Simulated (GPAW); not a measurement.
The system is GaN.

```
Ga N
1.0
     3.18000    0.00000    0.00000
    -1.59000    2.75396    0.00000
     0.00000    0.00000    5.16600
Ga N
2 2
Cartesian
  1.5900 0.9180 2.5830
  0.0000 1.8360 0.0000
  1.5900 0.9180 4.5203
  0.0000 1.8360 1.9373
```

| Property | Result |
| --- | --- |
| Program | GPAW 26.7.0 |
| Task | relaxation of cell and atoms |
| Functional | PBE |
| Potentials or basis | GPAW PAW data sets (gpaw-data 1.2.1) |
| Cutoff | 800 eV |
| Basis | pw |
| k mesh | 10 × 10 × 5 |
| Occupations | fermi-dirac, width 0.05 eV |
| Spin | no spin polarisation |

At the start: pressure 15.3 GPa; volume 11.31 Å³/atom.

Q: Where does the relaxation end?

A: Over 6 steps the energy falls by 40.2 meV/atom and the volume is 12.14 Å³/atom (+7.3 %); space group P6_3mc (No. 186, to 0.05 Å).

The path:
```tsv
step	energy change (eV)	largest force (eV/Å)	pressure (GPa)	volume (Å³)
1	0.0000	0.1814	15.28	45.24
2	-0.0490	0.0838	12.41	45.77
3	-0.1568	0.1128	1.47	48.15
4	-0.1601	0.0800	0.24	48.47
5	-0.1609	0.0364	-0.08	48.55
6	-0.1610	0.0054	-0.07	48.55
```

Final structure:
```
Ga N
1.0
     3.25438    0.00000    0.00000
    -1.62719    2.81838    0.00000
     0.00000    0.00000    5.29306
Ga N
2 2
Direct
  0.66667 0.33333 0.49895
  0.33333 0.66667 0.99895
  0.66667 0.33333 0.87604
  0.33333 0.66667 0.37603
```

Caveat: the data sets keep Ga 3d, Li 1s and Be 1s frozen, and some such compounds lay over 1.5 % in volume off other programs; the real-space grid changes only in steps as the cell moves.

Cost: the PBE cell relaxation behind this (4 atoms in its input) took 3.4 min of wall time on one thread of Arm Neoverse V2. The host was shared, so the time is rough.
